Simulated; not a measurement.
# MgTe (Fm-3m): further runs

The runs below take MgTe through single point, with PBE0, PBE.

Everything below comes from runs of the program. Logs are shortened: lines on timing, memory, paths and dates and some standing lists are left out, and cuts for length are marked.

**1. The structure**

The structure is cubic, space group Fm-3m (No. 225). The conventional cell has a = 5.945 Å, b = 5.945 Å, c = 5.945 Å, α = 90.00°, β = 90.00°, γ = 90.00°. Te (site symmetry m-3m) has 6 Mg at 2.97 Å as nearest neighbours. Mg (site symmetry m-3m) has 6 Te at 2.97 Å as nearest neighbours.

The cell comes from a database or a generator and needn't be the stable form of this composition.

**2. Single point, PBE0**

Contents of input.yaml:

```yaml
crystal:
  lattice:
    - [0.0, 2.97239522, 2.97239522]
    - [2.97239522, 0.0, 2.97239522]
    - [2.97239522, 2.97239522, 0.0]
  atoms:
    - { symbol: Te, position: [0.5, 0.5, 0.5] }
    - { symbol: Mg, position: [0.0, 0.0, 0.0] }
kpoints:
  mp_grid: { grid: [4, 4, 4] }
scf:
  occupations: { method: fermi_dirac, width: 0.05 }
hamiltonian:
  xc: pbe0
  pseudopotentials: { kind: all_electron, datasets: crystal }
output:
  forces: true
  stress: true
```

Potentials or basis: all-electron PAW datasets made for the crystal.

Command:

```console
$ dft run input.yaml --threads 1 --pin off --max-ram 3072MiB --backend cpu --events-out ev --progress --plain --runs-dir out
```

The log of the run:

```text
Warning: RAYON_NUM_THREADS=1 ignored (pool sized by the plan → 1); use --threads N
hamiltonian.pseudopotentials.datasets: crystal makes datasets for this crystal and solves the spheres of its atoms anew in each pass: cutoff 270.0 eV, the density's 1080.0 eV;, for an error of 0.50 meV an atom under PBE, 1.0 meV for the cell; an energy difference from a run of another recipe may be off by several times the error for the cell, under r2SCAN by more, where some 0.1 meV an atom stays at smaller errors; Mg in spheres of 1.376 Å, 10 of its electrons in bands; Te in spheres of 1.376 Å, 16 of its electrons in bands
Engine: dft, x86_64-unknown-linux-gnu
Pseudopotentials: kind: all_electron
Pseudopotential: Te, paw, valence charge 16, recommended cutoff 270 eV (normal), crystal/all_electron/pbe/scalar/gaussian/Te, Koelling and Harmon's equation, gaussian nucleus
Pseudopotential: Mg, paw, valence charge 10, recommended cutoff 270 eV (normal), crystal/all_electron/pbe/scalar/gaussian/Mg, Koelling and Harmon's equation, gaussian nucleus
Functional definition: PBE0
  parameter a = 0.25
  parameter kappa = 0.804
  parameter beta = 0.06672455060314922
  exchange = (1 - a)*pbe_x(kappa = kappa, mu = beta*pi^2/3) + a*exact_x
  correlation = pbe_c(beta = beta)
Crystal: 2 atoms, lattice volume = 52.523 Å³
Basis set: ecut = 270 eV, 531 PW (Γ), exchange–correlation on 48×48×48 points (8 copies of the dense FFT grid, shifted against one another)
Bands: 17, of which v1, the nominal top of the filled ones, is band 13 counted from 1 (12 counted from 0)
Symmetry: 48 space group operations
Space group: Fm-3m (ITA 225), of the structure as read, at distance tolerance 3.7e-5 Å
k-points: 8 of 64
Non-local potential: Te, projectors of the file, l = 0: 1, l = 1: 1, l = 2: 2
Non-local potential: Mg, projectors of the file, l = 0: 3, l = 1: 3
PAW form: soft (Blöchl's): semilocal exchange-correlation on the pseudo side does not see the compensation charge
PAW one-centre angular grid: Te, 590 points (default); XC on its mesh's 1857 points in the sphere
PAW one-centre angular grid: Mg, 110 points (default); XC on its mesh's 2015 points in the sphere
Initial density: superposition of atomic densities (neutral atoms: chi_scale 0, normalization atom)
Initial wavefunctions: pseudopotential atomic-orbital guess
Functional: x = 0.75 pbe(κ = 0.804, μ = 0.2195149727645171) + 0.25 exact, c = pbe(β = 0.06672455060314922)
iter 1 solved again at ethr=2.73e-3 eV; its pass at ethr=1.00e-1 eV (dr2=7.11e-1 eV) is discarded
SCF iter   1: F=—  HF=-190337.481868 eV  |F-HF|=—  |Δ(HF+E_count)|=         —  Δρ=2.61e-2  dr2=6.82e-1  ethr=2.73e-3  ⟨swp⟩=3.2  Hψ=765  notcnv=0
preconditioner: auto → none  [insulator: Δε(μ)=1.028 eV  Ē_g=9.744 eV  σ=0.050 eV  W_gap=1.00  n_scr=14 (ndim 8)  ℏωp=14.5 eV  f_vac=0.000  D(μ)=0.00/eV (n_scr^D=0)]
iter 2 solved again at ethr=1.67e-4 eV; its pass at ethr=2.62e-3 eV (dr2=4.34e-2 eV) is discarded
SCF iter   2: F=—  HF=-190337.279728 eV  |F-HF|=—  |Δ(HF+E_count)|=   2.02e-1  Δρ=9.33e-3  dr2=4.35e-2  ethr=1.67e-4  ⟨swp⟩=2.8  Hψ=669  notcnv=0
SCF iter   3: F=—  HF=-190337.283873 eV  |F-HF|=—  |Δ(HF+E_count)|=   4.14e-3  Δρ=3.48e-3  dr2=5.59e-3  ethr=1.67e-4  ⟨swp⟩=2.2  Hψ=274  notcnv=0  defer=1
SCF iter   4: F=—  HF=-190337.286122 eV  |F-HF|=—  |Δ(HF+E_count)|=   2.25e-3  Δρ=9.62e-4  dr2=3.63e-4  ethr=2.15e-5  ⟨swp⟩=3.1  Hψ=278  notcnv=0
SCF iter   5: F=—  HF=-190337.287410 eV  |F-HF|=—  |Δ(HF+E_count)|=   1.29e-3  Δρ=1.27e-4  dr2=7.49e-6  ethr=1.40e-6  ⟨swp⟩=3.0  Hψ=271  notcnv=0
SCF iter   6: F=—  HF=-190336.718989 eV  |F-HF|=—  |Δ(HF+E_count)|=         —  Δρ=2.29e-3  dr2=3.45e-3  ethr=2.88e-8  ⟨swp⟩=5.0  Hψ=658  notcnv=0
SCF iter   7: F=—  HF=-190336.722323 eV  |F-HF|=—  |Δ(HF+E_count)|=   3.33e-3  Δρ=5.50e-4  dr2=1.64e-4  ethr=2.88e-8  ⟨swp⟩=4.9  Hψ=475  notcnv=0
SCF iter   8: F=—  HF=-190336.722325 eV  |F-HF|=—  |Δ(HF+E_count)|=   1.79e-6  Δρ=1.74e-4  dr2=3.42e-5  ethr=2.88e-8  ⟨swp⟩=4.2  Hψ=387  notcnv=0
SCF iter   9: F=—  HF=-190336.722670 eV  |F-HF|=—  |Δ(HF+E_count)|=   3.45e-4  Δρ=6.49e-5  dr2=2.43e-6  ethr=2.88e-8  ⟨swp⟩=3.0  Hψ=441  notcnv=0
SCF iter  10: F=—  HF=-190336.722655 eV  |F-HF|=—  |Δ(HF+E_count)|=   1.49e-5  Δρ=9.94e-6  dr2=3.49e-8  ethr=9.34e-9  ⟨swp⟩=3.0  Hψ=345  notcnv=0
SCF iter  11: F=-190336.722648 eV  HF=-190336.722648 eV  |F-HF|=1.09e-8  |Δ(HF+E_count)|=   6.55e-6  Δρ=1.09e-6  dr2=6.37e-10  ethr=1.34e-10  ⟨swp⟩=3.0  Hψ=307  notcnv=0
SCF 1 converged in 11 iterations: F = -190336.722650 eV  dr2 = 6.37e-10
  Residual-converged pass: ⟨swp⟩=3.5  Hψ=313  notcnv=0  max |occ|·‖R‖ = 4.8e-6 eV (tolerance 5.3e-6 eV)  dr2=1.17e-9  dr2_onsite=5.00e-8  max |Δocc| = 4.8e-12
hybrid outer 1: dexx = +9.417e-11 eV
hybrid SCF converged: 1 outer / 11 inner (+0 warm-up), last move |dexx| = 9.42e-11 eV
Stability not checked: this state was not tested for a lower state beside it, because the functional holds exact exchange (a hybrid, or Hartree-Fock), whose exchange loop this test does not read (fock_operator; see scf.lower_state_search)
Free energy (F): -190336.722650 eV
Harris-Foulkes:  -190336.722650 eV  (|F-HF|=1.09e-8)
Internal energy: -190336.722650 eV  (E = F + TS)
E sigma→0 (E₀):  -190336.722650 eV
Past the cutoff: the bands carry plane waves up to 1.75 times it, of which those up to 1.5 times it add -0.000167 eV an atom, each by itself; the spheres take 0.000374 eV an atom off the energy for waves past 1.75 times it
Past the cutoffs: a stress includes 0.0005 GPa for waves and charges beyond them, in addition to the slope of what the spheres take
In the spheres:  the bands' charges fall short by 1.1e-5 e at most (sound up to 1e-3)
Fermi energy:    8.962811 eV
--- Per-component energies (eV) ---
  E_band       = -648.199298
  E_kinetic    = 128.682545
  E_local      = -1961.095912  (includes V_loc(G=0)·N_el)
  E_nonlocal   = -945.193575
  E_hartree    = 941.108522
  E_xc         = -71.264658
  E_vxc        = -91.064630  (∫ρ·V_xc dr)
  E_exx        = -107.402501  (= α·E_x^exact, valence–valence)
  E_paw        = -193022.925524  (= ΣΔE_a)
  E_vpaw       = -6547.436439  (= ΣTr[D̂ρ^β])
  E_ewald      = -2399.127781
  E_smearing   = -0.000000  (= −TS)
  E_closure    = 7100.496232  (closes the sum)
  Σ components = -190336.722650   (vs F -190336.722650, Δ=0.00e0)
  The terms above E_closure are by the made datasets' own strengths, without shells solved beside the bands.
--- Forces (eV/Å), atoms counted from 1 ---
  atom   1  Te    -0.00000000     0.00000000    -0.00000000
  atom   2  Mg     0.00000000     0.00000000    -0.00000000
  max |Σ_I F_I| component: 3.03e-17 eV/Å
--- Stress (GPa, compression-positive) ---
        0.073923       0.000000      -0.000000
        0.000000       0.073923       0.000000
       -0.000000      -0.000000       0.073923
  P = ⅓ Tr σ = 0.0739 GPa (0.739 kbar)
--- Band table (eV; the first three rows and the last of 8) ---
  k-point 0: bands = ["-73.3891", "-38.2897", "-38.2897", "-38.2897", "-29.9289", "-29.9289", "-29.9164", "-29.9164", "-29.9164", "-4.4962", "8.0917", "8.0917", "8.0917", "11.8362"]
  k-point 1: bands = ["-73.3890", "-38.2904", "-38.2898", "-38.2898", "-29.9286", "-29.9286", "-29.9159", "-29.9157", "-29.9157", "-3.9489", "4.8826", "7.7856", "7.7856", "13.0331"]
  k-point 2: bands = ["-73.3890", "-38.2911", "-38.2900", "-38.2900", "-29.9283", "-29.9283", "-29.9154", "-29.9148", "-29.9148", "-3.1904", "2.7096", "7.5294", "7.5294", "12.7101"]
  k-point 7: bands = ["-73.3890", "-38.2907", "-38.2907", "-38.2903", "-29.9290", "-29.9277", "-29.9153", "-29.9153", "-29.9135", "-2.7524", "4.5155", "4.5155", "5.1585", "12.8180"]
```

Wall time 21 s (1 thread of Intel Xeon 6975P-C (Granite Rapids), shared host); peak memory 0.61 GiB.

Results:

* Free energy: -190336.7226 eV
* Pressure: 0.1 GPa
* Band gap on the k mesh: 1.74 eV, indirect (least direct gap 3.74 eV)

Levels at points of the mesh, in eV from the valence-band top:
```
             k point  band 9  band 10  band 11  band 12  band 13  band 14
  (0.00, 0.00, 0.00)  -38.01   -12.59     0.00     0.00     0.00     3.74
 (0.00, 0.00, -0.50)  -38.01   -11.28    -5.38    -0.56    -0.56     4.62
(0.00, -0.50, -0.50)  -38.01   -10.89    -4.55    -2.01    -2.01     1.74
```

Caveat: the k mesh is coarse (spacing up to 0.46 Å⁻¹), so the values aren't converged, least of all with exact exchange; spin-orbit coupling is left out, which moves the levels of the heavy elements.

**3. Single point, PBE**

Contents of input.yaml:

```yaml
crystal:
  lattice:
    - [0.0, 2.97239522, 2.97239522]
    - [2.97239522, 0.0, 2.97239522]
    - [2.97239522, 2.97239522, 0.0]
  atoms:
    - { symbol: Te, position: [0.5, 0.5, 0.5] }
    - { symbol: Mg, position: [0.0, 0.0, 0.0] }
kpoints:
  mp_grid: { grid: [5, 5, 5] }
scf:
  occupations: { method: fermi_dirac, width: 0.03 }
hamiltonian:
  xc: pbe
  pseudopotentials: { kind: all_electron, lapw: { basis_error: 0.001 } }
output:
  forces: true
  stress: true
  eigenvalues: true
```

Potentials or basis: all-electron LAPW, scalar-relativistic.

Command:

```console
$ dft run input.yaml --threads 1 --pin off --max-ram 3072MiB --backend cpu --events-out ev --progress --plain --runs-dir out
```

Run time: 1.9 s. Hardware: 1 thread of Intel Xeon 6975P-C (Granite Rapids), shared host; peak memory 0.27 GiB.

It converged, with:

```yaml
Free_energy: -190337.3560 eV
Pressure: 0.9 GPa
Band_gap_on_the_k_mesh: 0.81 eV, indirect (least direct gap 2.19 eV)
```

Levels at points of the mesh, in eV from the valence-band top:
| k point | band 15 | band 16 | band 17 | band 18 | band 19 | band 20 |
| --- | --- | --- | --- | --- | --- | --- |
| (0.00, 0.00, 0.00) | 0.00 | 0.00 | 0.00 | 2.19 | 6.02 | 6.02 |

Caveat: spin-orbit coupling is left out, which moves the levels of the heavy elements; an odd mesh through Γ misses points on the zone boundary, where band edges often lie.
